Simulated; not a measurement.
Rough cost of magnetic runs on BeNi (Pm-3m), 1 thread of Arm Neoverse V1, on a shared host.

```
CELL_PARAMETERS angstrom
2.58700 0.00000 0.00000
0.00000 2.58700 0.00000
0.00000 0.00000 2.58700
ATOMIC_POSITIONS crystal
Be 0.00000 0.00000 0.00000
Ni 0.50000 0.50000 0.50000
```

| run | functional, mesh | k points solved | bands | iterations | wall time (s) | peak memory (GiB) |
| --- | --- | --- | --- | --- | --- | --- |
| PAW: total moment held at 0.8 μB | PBE, 13×13×13 | 84 | 15 | 9 | 5.7 | 0.29 |
| PAW: field of 300 T on the spins | PBE, 13×13×13 | 84 | 15 | 15 | 5.1 | 0.29 |
| LAPW: total moment held at 0.8 μB | PBE, 13×13×13 | 84 | 16 | 8 | 18 | 0.4 |
| AE-PAW: total moment held at 0.05 μB | PBE, 13×13×13 | 84 | 15 | 11 | 10 | 0.45 |
| LAPW: total moment held at 0.05 μB | PBE, 13×13×13 | 84 | 16 | 10 | 19 | 0.4 |
| PAW: free moments from the typed start | PBE, 13×13×13 | 84 | 15 | 21 | 10 | 0.29 |
| PAW: field of 600 T on the spins | PBE, 13×13×13 | 84 | 15 | 14 | 5.1 | 0.29 |
| LAPW: total moment held at 0.3 μB | PBE, 13×13×13 | 84 | 16 | 9 | 18 | 0.4 |
| LAPW: field of 300 T on the spins | PBE, 13×13×13 | 84 | 16 | 13 | 24 | 0.4 |

**Question.** Roughly how much dearer is an iteration by LAPW than by PAW among the runs with the first row's mesh and spin treatment (collinear)?

**Answer.** About 5 times (medians of wall time over iterations; times from a shared host are rough).
